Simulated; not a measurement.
# Trends among crystals of one structure type (F-43m)

All 4 crystals share space group F-43m (No. 216) and the same kinds of sites, 2 atoms in the primitive cell. They are database entries and needn't be the stable phases. The set is a selection: crystals with unstable modes on a coarse mesh or in a metal were left out. Cells are relaxed by PAW under the functional.

Quantity: harmonic phonons by finite displacements (no LO-TO term; negative means unstable), on a 2×2×2 q mesh. Level: r²SCAN, all-electron LAPW, scalar-relativistic.

| crystal | cell (conventional) | k mesh | smearing (eV) | highest mode (cm⁻¹) | lowest at L (cm⁻¹) | lowest at X (cm⁻¹) | highest at Γ (cm⁻¹) |
| --- | --- | --- | --- | --- | --- | --- | --- |
| HgS | a = 5.928 Å | 12×12×12 | 0.05 | 283 | 20.8 | 17.9 | 158 |
| GaSb | a = 6.133 Å | 6×6×6 | none | ? | ? | ? | ? |
| SiC | a = 4.356 Å | 8×8×8 | none | 843 | 272 | 378 | 797 |
| MgTe | a = 6.464 Å | 6×6×6 | none | 285 | 41.5 | 58.8 | 239 |

Problem. What did the calculation give for GaSb?

Solution. highest mode = 224 cm⁻¹, lowest at L = 45.6 cm⁻¹, lowest at X = 59.1 cm⁻¹, highest at Γ = 224 cm⁻¹.

Known limits: the gap is closed or tiny at this level, so small that the run used smearing; responses move with mesh and smearing (HgS); no spin-orbit coupling on heavy atoms (HgS); a very soft zone-boundary mode, near an instability or sensitive to the mesh (HgS); this zinc-blende form is metastable at ambient conditions (HgS, MgTe).

Time and hardware: 4 of the runs behind this (r2SCAN phonon) took 2.3 to 39 min of wall time each, on 1 to 2 threads of Arm Neoverse V2 or Intel Xeon 6975P-C (Granite Rapids). Launch command of the longest: `dft run input.yaml --threads 1 --pin off --max-ram 3072MiB --backend cpu --events-out ev --progress --plain --runs-dir out`. The hosts were shared, so the times are rough. The program was a development build.
